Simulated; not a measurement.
The following input was run with an electronic-structure code.

```yaml
crystal:
  lattice:
    - [9.9, 0.0, 0.0]
    - [0.0, 9.3, 0.0]
    - [0.0, 0.0, 3.5972753201]
  atoms:
    - { symbol: Be, position: [0.4545798571, 0.5, 0.0], spin: 0.5 }
    - { symbol: Se, position: [0.5454201429, 0.5, 0.5], spin: 0.5 }
basis:
  ecutwfc: 420
kpoints:
  mp_grid: { grid: [1, 1, 18] }
hamiltonian:
  xc: pbesol
scf:
  occupations: { method: gaussian, width: 0.05 }
output:
  forces: true
  stress: true
  eigenvalues: true
  populations: true
  write_density: true
  write_potential: true
  elf: true
  volumetric_format: npy
magnetization:
  spin_polarized: true
relax:
  adjacent_minimum: "off"
  f_tol: 0.01
  max_steps: 45
  cell: { fix: [a, b, alpha, beta, gamma], stress_tol: 0.03 }
```

Run as
```bash
dft run input.yaml --threads 2 --pin off --max-ram 5120MiB --backend cpu --events-out ev --progress --plain --runs-dir out
```

Level of theory: DFT PBEsol, scalar-relativistic, plane waves, PAW.

From the run's log, abridged:

```
Pseudopotentials: kind: paw
Pseudopotential: Be, paw, valence charge 2, recommended cutoff 420 eV (normal)
Pseudopotential: Se, paw, valence charge 16, recommended cutoff 420 eV (normal)
Functional definition: PBEsol
Crystal: 2 atoms, lattice volume = 331.201 Å³
Basis set: ecut = 420 eV, 6455 PW (Γ), exchange–correlation on 144×128×50 points (8 copies of the dense FFT grid, shifted against one another)
Bands: 14, of which v1, the nominal top of the filled ones, is band 9 counted from 1 (8 counted from 0)
Symmetry: 4 space group operations
Space group: Pmm2 (ITA 25), of the structure as read, at distance tolerance 6.9e-5 Å
Magnetic group: BNS 25.57 (UNI 155), of the structure as read, at distance tolerance 6.9e-5 Å
k-points: 10 of 18
Initial density: superposition of atomic densities (neutral atoms: chi_scale 0, normalization atom)
Starting moments: Σ|m| = 1 μB on 2 of 2 sites
Initial wavefunctions: pseudopotential atomic-orbital guess
Functional: x = pbesol(κ = 0.804, μ = 0.12345679), c = pbesol(β = 0.046)
SCF iter   1: F=—  HF=-5514.626254 eV  |F-HF|=—  |Δ(HF+E_count)|=         —  Δρ=1.43e-2 (↑1.40e-2 ↓1.43e-2) dr2=1.88e0  dr2_m=3.97e-1  M=0.000 μB ∫|m|=0.069 μB  β_m=0.30  ethr=3.10e-3  ⟨swp⟩=7.2  Hψ=1968  notcnv=0
spin=Collinear: Resta preconditioning applied to the charge; magnetization (m = ρ↑ − ρ↓) channel mixes plain (no charge-response kernel on spin).
SCF iter   2: F=—  HF=-5514.214222 eV  |F-HF|=—  |Δ(HF+E_count)|=   4.12e-1  Δρ=9.45e-3 (↑9.45e-3 ↓9.25e-3) dr2=4.77e-1  dr2_m=1.95e-1  M=0.000 μB ∫|m|=0.066 μB  β_m=0.30  ethr=3.10e-3  ⟨swp⟩=2.4  Hψ=591  notcnv=0  defer=20
SCF iter   3: F=—  HF=-5514.108588 eV  |F-HF|=—  |Δ(HF+E_count)|=   1.06e-1  Δρ=6.11e-3 (↑6.11e-3 ↓5.88e-3) dr2=6.23e-2  dr2_m=9.56e-2  M=0.000 μB ∫|m|=0.059 μB  β_m=0.30  ethr=2.65e-3  ⟨swp⟩=2.5  Hψ=424  notcnv=0  defer=20
SCF iter   4: F=—  HF=-5514.114236 eV  |F-HF|=—  |Δ(HF+E_count)|=   5.65e-3  Δρ=4.02e-3 (↑4.02e-3 ↓3.95e-3) dr2=5.27e-3  dr2_m=4.68e-2  M=0.000 μB ∫|m|=0.048 μB  β_m=0.30  ethr=3.46e-4  ⟨swp⟩=2.6  Hψ=530  notcnv=0  defer=20
SCF iter   5: F=—  HF=-5514.121962 eV  |F-HF|=—  |Δ(HF+E_count)|=   7.73e-3  Δρ=2.76e-3 (↑2.75e-3 ↓2.76e-3) dr2=4.33e-4  dr2_m=2.30e-2  M=0.000 μB ∫|m|=0.039 μB  β_m=0.30  ethr=2.93e-5  ⟨swp⟩=2.1  Hψ=469  notcnv=0  defer=20
SCF iter   6: F=—  HF=-5514.125323 eV  |F-HF|=—  |Δ(HF+E_count)|=   3.36e-3  Δρ=1.93e-3 (↑1.93e-3 ↓1.93e-3) dr2=1.03e-4  dr2_m=1.13e-2  M=0.000 μB ∫|m|=0.031 μB  β_m=0.30  ethr=2.40e-6  ⟨swp⟩=2.0  Hψ=322  notcnv=0  defer=20
SCF iter   7: F=—  HF=-5514.127135 eV  |F-HF|=—  |Δ(HF+E_count)|=   1.81e-3  Δρ=1.36e-3 (↑1.36e-3 ↓1.36e-3) dr2=4.34e-6  dr2_m=5.58e-3  M=0.000 μB ∫|m|=0.025 μB  β_m=0.30  ethr=5.70e-7  ⟨swp⟩=2.0  Hψ=387  notcnv=0  defer=20
Mixer restart at iter 7: flushing history
spin-set hold released at iteration 7 (site moments contracting): the magnetisation degrees of freedom join the quasi-Newton model from the next iteration; the mixer history was flushed
SCF iter   8: F=—  HF=-5514.128079 eV  |F-HF|=—  |Δ(HF+E_count)|=   9.44e-4  Δρ=9.53e-4 (↑9.53e-4 ↓9.53e-4) dr2=1.20e-6  dr2_m=2.76e-3  M=0.000 μB ∫|m|=0.021 μB  β_m=0.65  ethr=2.41e-8  ⟨swp⟩=3.3  Hψ=504  notcnv=0  defer=20
SCF iter   9: F=—  HF=-5514.129191 eV  |F-HF|=—  |Δ(HF+E_count)|=   1.11e-3  Δρ=5.72e-5 (↑5.72e-5 ↓4.17e-5) dr2=3.73e-6  dr2_m=7.36e-6  M=0.000 μB ∫|m|=0.006 μB  β_m=0.80  ethr=6.68e-9  ⟨swp⟩=3.8  Hψ=562  notcnv=0  defer=20
SCF iter  10: F=—  HF=-5514.129186 eV  |F-HF|=—  |Δ(HF+E_count)|=   5.18e-6  Δρ=3.51e-5 (↑1.61e-5 ↓3.51e-5) dr2=5.48e-6  dr2_m=1.89e-6  M=0.000 μB ∫|m|=0.003 μB  β_m=0.81  ethr=6.68e-9  ⟨swp⟩=3.0  Hψ=496  notcnv=0  defer=20
SCF iter  11: F=—  HF=-5514.129190 eV  |F-HF|=—  |Δ(HF+E_count)|=   3.99e-6  Δρ=2.19e-5 (↑2.19e-5 ↓9.48e-6) dr2=2.22e-6  dr2_m=7.09e-7  M=0.000 μB ∫|m|=0.002 μB  β_m=0.80  ethr=6.68e-9  ⟨swp⟩=2.5  Hψ=452  notcnv=0  defer=20
SCF iter  12: F=—  HF=-5514.129192 eV  |F-HF|=—  |Δ(HF+E_count)|=   2.00e-6  Δρ=6.55e-6 (↑6.55e-6 ↓3.52e-6) dr2=2.18e-7  dr2_m=7.05e-8  M=0.000 μB ∫|m|=0.001 μB  β_m=0.72  ethr=6.68e-9  ⟨swp⟩=2.6  Hψ=397  notcnv=0  defer=20
SCF iter  13: F=—  HF=-5514.129192 eV  |F-HF|=—  |Δ(HF+E_count)|=   2.19e-7  Δρ=1.14e-6 (↑1.14e-6 ↓5.77e-7) dr2=4.46e-9  dr2_m=2.11e-9  M=0.000 μB ∫|m|=0.000 μB  β_m=0.77  ethr=5.56e-10  ⟨swp⟩=15.8  Hψ=2157  notcnv=0
SCF iter  14: F=—  HF=-5514.129192 eV  |F-HF|=—  |Δ(HF+E_count)|=   6.61e-9  Δρ=1.52e-7 (↑1.52e-7 ↓1.20e-7) dr2=6.25e-11  dr2_m=5.28e-11  M=0.000 μB ∫|m|=0.000 μB  β_m=0.85  ethr=2.48e-11  ⟨swp⟩=8.0  Hψ=1477  notcnv=0
SCF iter  15: F=-5514.129192 eV  HF=-5514.129192 eV  |F-HF|=0.00e0  |Δ(HF+E_count)|=  1.84e-10  Δρ=2.55e-8 (↑2.55e-8 ↓2.46e-8) dr2=1.04e-12  dr2_m=1.73e-12  M=0.000 μB ∫|m|=0.000 μB  ethr=1.00e-12  ⟨swp⟩=6.0  Hψ=1060  notcnv=0
WARN: the starting moments were not kept: the SCF closed with an absolute magnetisation of 1.7e-6 μB, where they sum to 1 μB in size (2 sites). That is at most 0.1 of that sum. Measured as dr2_m measures the in/out step, that magnetisation stands 3.4e-13 eV from none, at or under the dr2_threshold of 1.0e-7 eV: it is no larger than a step whose dr2_m would equal this threshold. The system may hold no moment; this SCF shows only that its start led to no more than that. To try another start: raise the starting moments (crystal.atoms[].spin, magnetization.per_species, magnetization.initial_magnetization, or on a non-collinear deck that types none of these the spinor_matrix: blocks that start it ...
SCF 1 converged in 15 iterations: F = -5514.129192 eV  dr2 = 1.04e-12
relax step   1: F+E_penalty+E_count = -5514.12919190 eV  Δ(F+E_penalty+E_count) = +0.000e0 eV  max|allowed force component| = 4.512e-1 eV/Å  Δτ_max = 0.0000 Å  P = -0.002 GPa  Ω = 331.201 Å³  fix = [a, b, alpha, beta, gamma]  reactions: a -0.205, b +0.009 GPa (15 SCF iters, accepted)
Crystal: 2 atoms, lattice volume = 336.406 Å³
Basis set: ecut = 420 eV, 6599 PW (Γ), exchange–correlation on 144×128×50 points (8 copies of the dense FFT grid, shifted against one another)
Initial density: handed on by an earlier stage of this run
Starting moments: Σ|m| = 1 μB on 2 of 2 sites; this step starts from the density that it was given
Initial wavefunctions: those handed on with the density
SCF iter   1: F=—  HF=-5514.158222 eV  |F-HF|=—  |Δ(HF+E_count)|=         —  Δρ=1.29e-3 (↑1.29e-3 ↓1.12e-3) dr2=5.63e-3  dr2_m=4.02e-3  M=0.000 μB ∫|m|=0.009 μB  β_m=0.30  ethr=2.92e-5  ⟨swp⟩=1.6  Hψ=1995  notcnv=0
spin=Collinear: Resta preconditioning applied to the charge; magnetization (m = ρ↑ − ρ↓) channel mixes plain (no charge-response kernel on spin).
SCF iter   2: F=—  HF=-5514.158521 eV  |F-HF|=—  |Δ(HF+E_count)|=   2.99e-4  Δρ=9.10e-4 (↑9.10e-4 ↓7.88e-4) dr2=2.06e-3  dr2_m=2.02e-3  M=0.000 μB ∫|m|=0.007 μB  β_m=0.57  ethr=2.92e-5  ⟨swp⟩=1.0  Hψ=280  notcnv=0
SCF iter   3: F=—  HF=-5514.159504 eV  |F-HF|=—  |Δ(HF+E_count)|=   9.83e-4  Δρ=1.75e-4 (↑1.41e-4 ↓1.75e-4) dr2=2.98e-4  dr2_m=5.34e-5  M=0.000 μB ∫|m|=0.002 μB  β_m=0.52  ethr=1.14e-5  ⟨swp⟩=2.0  Hψ=371  notcnv=0
SCF iter   4: F=—  HF=-5514.159489 eV  |F-HF|=—  |Δ(HF+E_count)|=   1.50e-5  Δρ=4.89e-5 (↑3.35e-5 ↓4.89e-5) dr2=1.18e-5  dr2_m=3.07e-6  M=0.000 μB ∫|m|=0.001 μB  β_m=0.68  ethr=1.65e-6  ⟨swp⟩=2.1  Hψ=358  notcnv=0
   ...
SCF 3 converged in 10 iterations: F = -5514.170238 eV  dr2 = 4.06e-13
relax step   3: F+E_penalty+E_count = -5514.17023769 eV  Δ(F+E_penalty+E_count) = -1.074e-2 eV  max|allowed force component| = 6.385e-2 eV/Å  Δτ_max = 0.0365 Å  P = -0.019 GPa  Ω = 341.148 Å³  energy of the carried Pulay correction = -9.542e-5 eV  fix = [a, b, alpha, beta, gamma]  reactions: a -0.027, b +0.008 GPa (10 SCF iters, dr2 threshold 2.00e-7 eV, accepted)
Crystal: 2 atoms, lattice volume = 341.288 Å³
SCF iter   1: F=—  HF=-5514.170510 eV  |F-HF|=—  |Δ(HF+E_count)|=         —  Δρ=3.74e-4 (↑3.74e-4 ↓3.40e-4) dr2=3.56e-4  dr2_m=3.64e-4  M=0.000 μB ∫|m|=0.003 μB  β_m=0.30  ethr=2.11e-6  ⟨swp⟩=2.4  Hψ=1696  notcnv=0
spin=Collinear: Resta preconditioning applied to the charge; magnetization (m = ρ↑ − ρ↓) channel mixes plain (no charge-response kernel on spin).
SCF iter   2: F=—  HF=-5514.170555 eV  |F-HF|=—  |Δ(HF+E_count)|=   4.54e-5  Δρ=2.67e-4 (↑2.67e-4 ↓2.36e-4) dr2=9.92e-5  dr2_m=1.83e-4  M=0.000 μB ∫|m|=0.002 μB  β_m=0.53  ethr=1.98e-6  ⟨swp⟩=1.6  Hψ=291  notcnv=0
SCF iter   3: F=—  HF=-5514.170655 eV  |F-HF|=—  |Δ(HF+E_count)|=   9.99e-5  Δρ=6.06e-5 (↑5.64e-5 ↓6.06e-5) dr2=1.54e-5  dr2_m=9.31e-6  M=0.000 μB ∫|m|=0.001 μB  β_m=0.53  ethr=5.51e-7  ⟨swp⟩=2.0  Hψ=357  notcnv=0
SCF iter   4: F=—  HF=-5514.170660 eV  |F-HF|=—  |Δ(HF+E_count)|=   5.49e-6  Δρ=1.08e-5 (↑5.88e-6 ↓1.08e-5) dr2=3.88e-7  dr2_m=1.44e-7  M=0.000 μB ∫|m|=0.000 μB  β_m=0.56  ethr=8.54e-8  ⟨swp⟩=2.9  Hψ=450  notcnv=0
SCF iter   5: F=-5514.170661 eV  HF=-5514.170661 eV  |F-HF|=7.20e-8  |Δ(HF+E_count)|=   3.56e-7  Δρ=3.63e-6 (↑2.97e-6 ↓3.63e-6) dr2=4.87e-8  dr2_m=2.21e-8  M=0.000 μB ∫|m|=0.000 μB  β_m=0.68  ethr=1.11e-9  ⟨swp⟩=10.6  Hψ=2071  notcnv=0
SCF iter   6: F=-5514.170661 eV  HF=-5514.170661 eV  |F-HF|=5.46e-9  |Δ(HF+E_count)|=   9.54e-8  Δρ=8.09e-7 (↑7.78e-7 ↓8.09e-7) dr2=5.70e-10  dr2_m=1.86e-9  M=0.000 μB ∫|m|=0.000 μB  β_m=0.84  ethr=2.71e-10  ⟨swp⟩=6.5  Hψ=1606  notcnv=0
SCF iter   7: F=-5514.170661 eV  HF=-5514.170661 eV  |F-HF|=1.77e-10  |Δ(HF+E_count)|=   7.89e-9  Δρ=1.77e-7 (↑1.77e-7 ↓1.59e-7) dr2=1.29e-11  dr2_m=8.58e-11  M=0.000 μB ∫|m|=0.000 μB  β_m=0.92  ethr=3.16e-12  ⟨swp⟩=4.2  Hψ=1358  notcnv=0
SCF iter   8: F=-5514.170661 eV  HF=-5514.170661 eV  |F-HF|=3.64e-12  |Δ(HF+E_count)|=  3.12e-10  Δρ=5.59e-8 (↑3.29e-8 ↓5.59e-8) dr2=1.36e-11  dr2_m=4.40e-12  M=0.000 μB ∫|m|=0.000 μB  ethr=1.00e-12  ⟨swp⟩=4.0  Hψ=1228  notcnv=0
the starting moments were not kept: the SCF closed with an absolute magnetisation of 3.7e-6 μB, where they sum to 1 μB in size (2 sites). That is at most 0.1 of that sum. Measured as dr2_m measures the in/out step, that magnetisation stands 1.4e-12 eV from none, at or under the dr2_threshold of 2.0e-7 eV: it is no larger than a step whose dr2_m would equal this threshold.
SCF 4 converged in 8 iterations: F = -5514.170661 eV  dr2 = 1.36e-11
relax step   4: F+E_penalty+E_count = -5514.17066087 eV  Δ(F+E_penalty+E_count) = -4.232e-4 eV  max|allowed force component| = 2.890e-2 eV/Å  Δτ_max = 0.0118 Å  P = +0.034 GPa  Ω = 341.288 Å³  energy of the carried Pulay correction = -9.675e-5 eV  fix = [a, b, alpha, beta, gamma]  reactions: a +0.006, b +0.007 GPa (8 SCF iters, dr2 threshold 2.00e-7 eV, accepted)
Crystal: 2 atoms, lattice volume = 341.975 Å³
Basis set: ecut = 420 eV, 6691 PW (Γ), exchange–correlation on 144×128×50 points (8 copies of the dense FFT grid, shifted against one another)
SCF iter   1: F=—  HF=-5514.170888 eV  |F-HF|=—  |Δ(HF+E_count)|=         —  Δρ=6.23e-5 (↑5.23e-5 ↓6.23e-5) dr2=6.98e-5  dr2_m=1.47e-6  M=0.000 μB ∫|m|=0.000 μB  β_m=0.30  ethr=3.10e-7  ⟨swp⟩=2.0  Hψ=1704  notcnv=0
spin=Collinear: Resta preconditioning applied to the charge; magnetization (m = ρ↑ − ρ↓) channel mixes plain (no charge-response kernel on spin).
SCF iter   2: F=—  HF=-5514.170867 eV  |F-HF|=—  |Δ(HF+E_count)|=   2.05e-5  Δρ=3.79e-5 (↑3.19e-5 ↓3.79e-5) dr2=2.30e-5  dr2_m=7.41e-7  M=0.000 μB ∫|m|=0.000 μB  β_m=0.50  ethr=3.10e-7  ⟨swp⟩=1.9  Hψ=344  notcnv=0
SCF iter   3: F=—  HF=-5514.170856 eV  |F-HF|=—  |Δ(HF+E_count)|=   1.17e-5  Δρ=6.21e-6 (↑6.21e-6 ↓4.79e-6) dr2=3.44e-7  dr2_m=4.96e-8  M=0.000 μB ∫|m|=0.000 μB  β_m=0.48  ethr=1.28e-7  ⟨swp⟩=2.0  Hψ=360  notcnv=0
SCF iter   4: F=-5514.170855 eV  HF=-5514.170855 eV  |F-HF|=1.18e-8  |Δ(HF+E_count)|=   5.97e-8  Δρ=2.58e-6 (↑2.58e-6 ↓1.87e-6) dr2=1.88e-8  dr2_m=1.13e-8  M=0.000 μB ∫|m|=0.000 μB  β_m=0.55  ethr=2.90e-10  ⟨swp⟩=10.4  Hψ=1871  notcnv=0
SCF iter   5: F=-5514.170855 eV  HF=-5514.170855 eV  |F-HF|=4.27e-9  |Δ(HF+E_count)|=   1.19e-8  Δρ=9.97e-7 (↑9.97e-7 ↓6.36e-7) dr2=2.12e-9  dr2_m=1.57e-9  M=0.000 μB ∫|m|=0.000 μB  β_m=0.61  ethr=1.05e-10  ⟨swp⟩=5.2  Hψ=1420  notcnv=0
SCF iter   6: F=-5514.170855 eV  HF=-5514.170855 eV  |F-HF|=4.91e-11  |Δ(HF+E_count)|=   4.95e-9  Δρ=1.15e-7 (↑1.15e-7 ↓1.07e-7) dr2=3.22e-11  dr2_m=2.67e-11  M=0.000 μB ∫|m|=0.000 μB  β_m=0.81  ethr=1.18e-11  ⟨swp⟩=4.7  Hψ=1335  notcnv=0
SCF iter   7: F=-5514.170855 eV  HF=-5514.170855 eV  |F-HF|=3.64e-12  |Δ(HF+E_count)|=  7.37e-11  Δρ=2.46e-8 (↑1.55e-8 ↓2.46e-8) dr2=2.28e-12  dr2_m=9.69e-13  M=0.000 μB ∫|m|=0.000 μB  ethr=1.00e-12  ⟨swp⟩=3.9  Hψ=1219  notcnv=0
the starting moments were not kept: the SCF closed with an absolute magnetisation of 1.3e-6 μB, where they sum to 1 μB in size (2 sites). That is at most 0.1 of that sum. Measured as dr2_m measures the in/out step, that magnetisation stands 2.1e-13 eV from none, at or under the dr2_threshold of 5.2e-8 eV: it is no larger than a step whose dr2_m would equal this threshold.
SCF 5 converged in 7 iterations: F = -5514.170855 eV  dr2 = 2.28e-12
relax step   5: F+E_penalty+E_count = -5514.17085548 eV  Δ(F+E_penalty+E_count) = -1.946e-4 eV  max|allowed force component| = 1.656e-4 eV/Å  Δτ_max = 0.0003 Å  P = +0.001 GPa  Ω = 341.975 Å³  energy of the carried Pulay correction = -1.032e-4 eV  fix = [a, b, alpha, beta, gamma]  reactions: a -0.004, b +0.007 GPa (7 SCF iters, accepted)
Initial wavefunctions: pseudopotential atomic-orbital guess (no wavefunctions were taken with the density)
SCF iter   1: F=—  HF=-5514.161946 eV  |F-HF|=—  |Δ(HF+E_count)|=         —  Δρ=9.96e-5 (↑9.96e-5 ↓9.96e-5) dr2=3.39e-6  dr2_m=9.42e-13  M=0.000 μB ∫|m|=0.000 μB  β_m=0.30  ethr=7.88e-6  ⟨swp⟩=2.7  Hψ=2558  notcnv=0
spin=Collinear: Resta preconditioning applied to the charge; magnetization (m = ρ↑ − ρ↓) channel mixes plain (no charge-response kernel on spin).
SCF iter   2: F=—  HF=-5514.165611 eV  |F-HF|=—  |Δ(HF+E_count)|=   3.67e-3  Δρ=6.97e-5 (↑6.97e-5 ↓6.97e-5) dr2=1.45e-6  dr2_m=5.98e-13  M=0.000 μB ∫|m|=0.000 μB  β_m=0.53  ethr=1.89e-8  ⟨swp⟩=2.2  Hψ=454  notcnv=0
SCF iter   3: F=—  HF=-5514.170441 eV  |F-HF|=—  |Δ(HF+E_count)|=   4.83e-3  Δρ=1.63e-5 (↑1.63e-5 ↓1.63e-5) dr2=1.56e-7  dr2_m=1.30e-13  M=0.000 μB ∫|m|=0.000 μB  β_m=0.58  ethr=8.06e-9  ⟨swp⟩=2.6  Hψ=484  notcnv=0
SCF iter   4: F=—  HF=-5514.170927 eV  |F-HF|=—  |Δ(HF+E_count)|=   4.86e-4  Δρ=2.56e-6 (↑2.56e-6 ↓2.56e-6) dr2=1.61e-8  dr2_m=2.75e-14  M=0.000 μB ∫|m|=0.000 μB  β_m=0.58  ethr=8.69e-10  ⟨swp⟩=3.0  Hψ=556  notcnv=0
SCF iter   5: F=—  HF=-5514.170949 eV  |F-HF|=—  |Δ(HF+E_count)|=   2.17e-5  Δρ=5.97e-7 (↑5.96e-7 ↓5.97e-7) dr2=5.26e-9  dr2_m=9.74e-15  M=0.000 μB ∫|m|=0.000 μB  β_m=0.60  ethr=8.96e-11  ⟨swp⟩=3.2  Hψ=512  notcnv=0
SCF iter   6: F=—  HF=-5514.170950 eV  |F-HF|=—  |Δ(HF+E_count)|=   1.53e-6  Δρ=1.07e-7 (↑1.07e-7 ↓1.07e-7) dr2=4.07e-10  dr2_m=4.01e-15  M=0.000 μB ∫|m|=0.000 μB  β_m=0.62  ethr=2.92e-11  ⟨swp⟩=2.0  Hψ=340  notcnv=0
SCF iter   7: F=—  HF=-5514.170968 eV  |F-HF|=—  |Δ(HF+E_count)|=   1.74e-5  Δρ=2.91e-7 (↑2.90e-7 ↓2.91e-7) dr2=3.74e-9  dr2_m=1.15e-15  M=0.000 μB ∫|m|=0.000 μB  β_m=0.62  ethr=2.26e-12  ⟨swp⟩=3.8  Hψ=656  notcnv=0
SCF iter   8: F=—  HF=-5514.170968 eV  |F-HF|=—  |Δ(HF+E_count)|=  5.86e-10  Δρ=2.86e-7 (↑2.85e-7 ↓2.86e-7) dr2=3.57e-9  dr2_m=1.79e-15  M=0.000 μB ∫|m|=0.000 μB  β_m=0.68  ethr=2.26e-12  ⟨swp⟩=1.0  Hψ=280  notcnv=0
SCF iter   9: F=—  HF=-5514.170968 eV  |F-HF|=—  |Δ(HF+E_count)|=   1.05e-8  Δρ=1.45e-7 (↑1.44e-7 ↓1.45e-7) dr2=1.02e-9  dr2_m=1.46e-13  M=0.000 μB ∫|m|=0.000 μB  β_m=0.84  ethr=2.26e-12  ⟨swp⟩=2.0  Hψ=360  notcnv=0
SCF iter  10: F=—  HF=-5514.170968 eV  |F-HF|=—  |Δ(HF+E_count)|=   1.26e-9  Δρ=5.70e-8 (↑5.68e-8 ↓5.70e-8) dr2=1.31e-10  dr2_m=1.05e-14  M=0.000 μB ∫|m|=0.000 μB  β_m=0.85  ethr=2.26e-12  ⟨swp⟩=2.0  Hψ=340  notcnv=0
SCF iter  11: F=—  HF=-5514.170968 eV  |F-HF|=—  |Δ(HF+E_count)|=  9.12e-10  Δρ=2.05e-8 (↑2.04e-8 ↓2.05e-8) dr2=1.65e-11  dr2_m=1.03e-15  M=0.000 μB ∫|m|=0.000 μB  β_m=0.91  ethr=1.00e-12  ⟨swp⟩=2.0  Hψ=333  notcnv=0
SCF iter  12: F=-5514.170968 eV  HF=-5514.170968 eV  |F-HF|=1.82e-12  |Δ(HF+E_count)|=  3.73e-11  Δρ=6.97e-9 (↑6.97e-9 ↓6.96e-9) dr2=2.20e-12  dr2_m=1.77e-17  M=0.000 μB ∫|m|=0.000 μB  ethr=1.00e-12  ⟨swp⟩=6.0  Hψ=1088  notcnv=0
the starting moments were not kept: the SCF closed with an absolute magnetisation of 4.1e-9 μB, where they sum to 1 μB in size (2 sites). That is at most 0.1 of that sum. Measured as dr2_m measures the in/out step, that magnetisation stands 2.0e-18 eV from none, at or under the dr2_threshold of 7.2e-12 eV: it is no larger than a step whose dr2_m would equal this threshold.
SCF 6 converged in 12 iterations: F = -5514.170968 eV  dr2 = 2.20e-12
WARN: The output density's exchange-correlation potential varies sharply where the density is thin. Do not read a vacuum level from v_tot or v_xc, or from such a field of the output density. On a cell that repeats whose density bears no net charge and no dipole along the vacuum's axis use v_es (v_loc + v_h of the components); under efield.dipole_correction with no amplitude use v_es + v_field, which holds any external_charges[].barrier, or the levels of the report's work_function block, which leave it out; under a non-zero efield.amplitude the vacuum is tilted and has no level; on a cell that repeats and bears such a dipole with no correction it is tilted too, and efield.dipole_correction wi ...
SCF converged after 12 iterations
Magnetization: 0.0000 μB (9.0000 up, 9.0000 down)
Absolute magnetization: 0.0000 μB (∫|ρ↑−ρ↓|, with the PAW one-centre terms)
Spin contamination: 0.0000 ħ² per cell (⟨S²⟩ above its minimum at these occupations)
Per-site moments (μB) at R_I (Å): [(0.0, 0.82238697), (0.0, 0.82238697)]
Free energy (F): -5514.170968 eV
Harris-Foulkes:  -5514.170968 eV  (|F-HF|=1.82e-12)
Internal energy: -5514.170968 eV  (E = F + TS)
E sigma→0 (E₀):  -5514.170968 eV
Fermi energy:    -3.188273 eV
--- Per-component energies (eV) ---
  E_band       = -576.590309
  E_kinetic    = 136.136728
  E_local      = -5233.477118  (includes V_loc(G=0)·N_el)
  E_nonlocal   = -588.427633
  E_hartree    = 2503.677935
  E_xc         = -120.696206
  E_vxc        = -115.852225  (∫ρ·V_xc dr)
  E_paw        = -1924.460201  (= ΣΔE_a)
  E_vpaw       = 217.674649  (= ΣTr[D̂ρ^β])
  E_aug_tail   = -0.000593  (compensation charges beyond the density's cutoff)
  E_ewald      = -287.941861
  E_core_change = 1.017982  (= ΣΔE_core)
  E_smearing   =  0.000000  (= −TS)
--- Forces (eV/Å), atoms counted from 1 ---
  atom   1  Be    -0.00020887     0.00000000     0.00000000
  atom   2  Se     0.00020992     0.00000000     0.00000000
--- Stress (GPa, compression-positive) ---
       -0.003913       0.000000       0.000000
        0.000000       0.007645       0.000000
        0.000000       0.000000       0.000170
  P = ⅓ Tr σ = 0.0013 GPa (0.013 kbar)
--- Band table (eV; the first three rows and the last of 20) ---
  k-point 0 ↑: bands = ["-50.6230", "-50.6085", "-50.5623", "-50.5283", "-50.5247", "-16.4001", "-6.9687", "-6.1840", "-5.8892", "-1.0385", "0.1983", "1.1494", "1.1635", "1.8519"]
  k-point 1 ↑: bands = ["-50.6230", "-50.6085", "-50.5623", "-50.5283", "-50.5247", "-16.3911", "-7.0529", "-6.1648", "-5.8632", "-0.9898", "0.2739", "1.1478", "1.1775", "1.8630"]
  k-point 2 ↑: bands = ["-50.6230", "-50.6084", "-50.5624", "-50.5283", "-50.5247", "-16.3646", "-7.2804", "-6.1103", "-5.7862", "-0.8950", "0.4962", "1.0792", "1.2794", "1.9017"]
  k-point 9 ↓: bands = ["-50.6226", "-50.6080", "-50.5626", "-50.5282", "-50.5248", "-16.0679", "-8.9893", "-5.4229", "-4.6404", "-1.7361", "-1.1914", "2.5151", "3.0255", "3.9866"]
--- Relaxed structure (5 steps of the walk, 5 accepted, 1 SCFs on fresh bases) ---
  F+E_penalty+E_count = -5514.17096760 eV   max|allowed force component| = 2.094e-4 eV/Å   (the final SCF, on the basis selected at the relaxed cell)
  cell:  # Å, volume = 341.9754 Å³
    - [9.9, 0.0, 0.0]
    - [0.0, 9.3, 0.0]
    - [0.0, 0.0, 3.71429770]
  atoms:
    - { symbol: Be, position: [0.46338123, 0.5, 0.0] }
    - { symbol: Se, position: [0.53661876, 0.5, 0.5] }
--- Löwdin populations: 2 sites ---
  site symbol q [e]    m [muB]
     0     Be      0.5666     0.0000
     1     Se     17.1375     0.0000
  spilling = 0.016440 (of n_electrons = 18.000000)
```

The relaxation met its thresholds.

Time: 61 s on 2 threads of Arm Neoverse V1, with other jobs on the host, peak memory 0.54 GiB.